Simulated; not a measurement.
## HfS under pressure

Level of theory: DFT LDA, scalar-relativistic, plane waves, PAW. Cutoff 420 eV, 12×12×12 k-points (Γ-centred), Fermi-Dirac smearing of 0.15 eV. No spin polarisation. Phonons by linear response, acoustic sum rule imposed.

Equilibrium structure at this level:
```cif
data_structure
_symmetry_space_group_name_H-M 'P-6m2'
_symmetry_Int_Tables_number 187
_cell_length_a 3.3358
_cell_length_b 3.3358
_cell_length_c 3.3773
_cell_angle_alpha 90.000
_cell_angle_beta 90.000
_cell_angle_gamma 120.000
_cell_volume 32.55
loop_
_atom_site_label
_atom_site_type_symbol
_atom_site_symmetry_multiplicity
_atom_site_Wyckoff_symbol
_atom_site_fract_x
_atom_site_fract_y
_atom_site_fract_z
_atom_site_occupancy
Hf1 Hf 1 a 0.00000 0.00000 0.00000 1
S1 S 1 f 0.66667 0.33333 0.50000 1
```

In a metal, frequencies and elastic constants depend on the k mesh and the smearing, soft modes and shear constants most. Spin–orbit coupling is left out, which matters for heavy elements. A semilocal functional can close a gap that the real compound has.

Optical modes at Γ (cm⁻¹) at zero pressure: 320, 329, 329.

**Question.** Under hydrostatic pressure the same modes lie at 364, 364, 371 cm⁻¹. What is the pressure, and how much has the cell shrunk?

**Answer.** 15 GPa; the volume is 7.2 % smaller.

Of two timed runs behind this (LDA phonon), the shorter took 28 s of wall time and the longer 3.2 min, on one thread of AMD EPYC (Zen 3) or AMD EPYC 9R45 (Zen 5). Launch command: `dft run input.yaml --threads 1 --pin off --max-ram 3072MiB --backend cpu --events-out ev --progress --plain --runs-dir out`. The hosts were shared, so the times are rough. The program was a development build.
